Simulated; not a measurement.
# Sr2SiS4: the band gap up the ladder of functionals

An exercise on one series of results from a longer session: the logs are not shown, and one member is left open.

Code: an electronic-structure code. PAW datasets, plane waves. No spin polarisation and no zero-point or thermal motion.

**The system as given**

The cell was relaxed beforehand with r2SCAN.

It is monoclinic, P2_1/m (No. 11); a = 6.602 Å, b = 6.659 Å, c = 8.259 Å, β = 108.2° in the conventional setting, 24.64 Å³ an atom. Near Sr stand 6 S at 2.95–3.13 Å; near Sr stand 8 S at 3.03–3.46 Å; near Si stand 4 S at 2.12–2.13 Å; near S stand 1 Si at 2.12 Å and 2 Sr at 3.03–3.16 Å; near S stand 1 Si at 2.13 Å and 2 Sr at 2.95–3.03 Å.

The structure in full:

```xyz
14
Lattice="6.6022 0.0000 -0.0018 0.0000 6.6593 0.0000 -2.5823 0.0000 7.8451" Properties=species:S:1:pos:R:3 pbc="T T T"
Sr   -0.5838    4.9945    7.4662
Sr    4.6037    1.6648    0.3771
Sr    0.3771    4.9945    3.3684
Sr    3.6427    1.6648    4.4749
Si    2.7037    4.9945    6.2493
Si    1.3162    1.6648    1.5940
S     5.6932    4.9945    0.4840
S    -1.6734    1.6648    7.3594
S     4.4146    4.9945    4.9843
S    -0.3948    1.6648    2.8591
S     1.4644    3.3406    5.7818
S     2.5555    0.0109    2.0616
S     2.5555    3.3187    2.0616
S     1.4644    6.6484    5.7818
```

Set-up of the first run:

File input.yaml:

```yaml
crystal:
  lattice:
    - [6.6022011859, 0.0, -0.0018006193]
    - [0.0, 6.6593479523, 0.0]
    - [-2.5823352971, 0.0, 7.8451161583]
  atoms:
    - { symbol: Sr, position: [0.2838337746, 0.75, 0.9517621607] }
    - { symbol: Sr, position: [0.7161662254, 0.25, 0.0482378393] }
    - { symbol: Sr, position: [0.2250788833, 0.75, 0.4294139456] }
    - { symbol: Sr, position: [0.7749211167, 0.25, 0.5705860544] }
    - { symbol: Si, position: [0.72115011, 0.75, 0.7967503038] }
    - { symbol: Si, position: [0.27884989, 0.25, 0.2032496962] }
    - { symbol: S, position: [0.8865334535, 0.75, 0.0618918785] }
    - { symbol: S, position: [0.1134665465, 0.25, 0.9381081215] }
    - { symbol: S, position: [0.9172440433, 0.75, 0.6355429601] }
    - { symbol: S, position: [0.0827559567, 0.25, 0.3644570399] }
    - { symbol: S, position: [0.5101120117, 0.5016423469, 0.7371061559] }
    - { symbol: S, position: [0.4898879883, 0.0016423469, 0.2628938441] }
    - { symbol: S, position: [0.4898879883, 0.4983576531, 0.2628938441] }
    - { symbol: S, position: [0.5101120117, 0.9983576531, 0.7371061559] }
kpoints:
  mp_grid: { grid: [4, 4, 4] }
  band_path:
    path:
      - [0.0, 0.0, 0.0]
      - [-4.294397601071e-35, 0.5, -1.22777190086e-18]
      - [2.485244610304e-20, 0.5, 0.5]
      - [7.596832596834e-21, 1.763380661273e-35, 0.5]
      - [0.0, 0.0, 0.0]
      - [-0.5, 5.117820330787e-19, 0.5]
      - [-0.5, 0.5, 0.5]
      - [-4.294397601071e-35, 0.5, -1.22777190086e-18]
      - [-0.5, 0.5, 3.302870904706e-17]
      - [-0.5, 5.117820330787e-19, 3.302870904706e-17]
      - [0.0, 0.0, 0.0]
    npoints: 10
hamiltonian:
  xc: pbe
scf:
  occupations: { method: fermi_dirac, width: 0.02 }
  n_extra_bands: 7
output:
  forces: true
  stress: true
  eigenvalues: true
```

Among the steps run: PBE bands along the symmetry lines; r2SCAN; HSE06; PBE+SOC; PBE0 at the same geometry.

One of the session's tables, all rows but one given; the rest of the session is left out.

```
  level  gap (eV)
    PBE      2.96
 r2SCAN      3.40
  HSE06      3.96
PBE+SOC      2.96
   PBE0         ?
```

Estimate the missing values for PBE0.

**Answer.** gap (eV): 4.69. In the column «gap (eV)» it is the highest.

Meshes: PBE 4×4×4, r2SCAN 4×4×4, HSE06 2×2×2, PBE+SOC 4×4×4, PBE0 2×2×2

In words: The gap runs from 2.96 eV (PBE+SOC) to 4.69 eV (PBE0). Against HSE06, PBE is short by 1.00 eV, at 75 % of it, and r2SCAN 86 %. PBE0 lies 0.72 eV above HSE06, which differs from it by screening the long-range exchange.

Caveats from the session: Warnings in the runs' records: stress scf threshold loose, stress exchange threshold loose.

Time and hardware: 5 timed runs behind this (inputs of 14 atoms) took 20 to 85 s of wall time each (median 43 s), on one NVIDIA H100 GPU, with 2 threads of AMD EPYC 7R13 (Zen 3). Among them: r2SCAN single point, 32 s; PBE band structure, 43 s; HSE06 single point, 45 s; PBE0 single point, 85 s. This isn't a like-for-like benchmark. The hosts were shared, so the times are rough. The program was a development build.
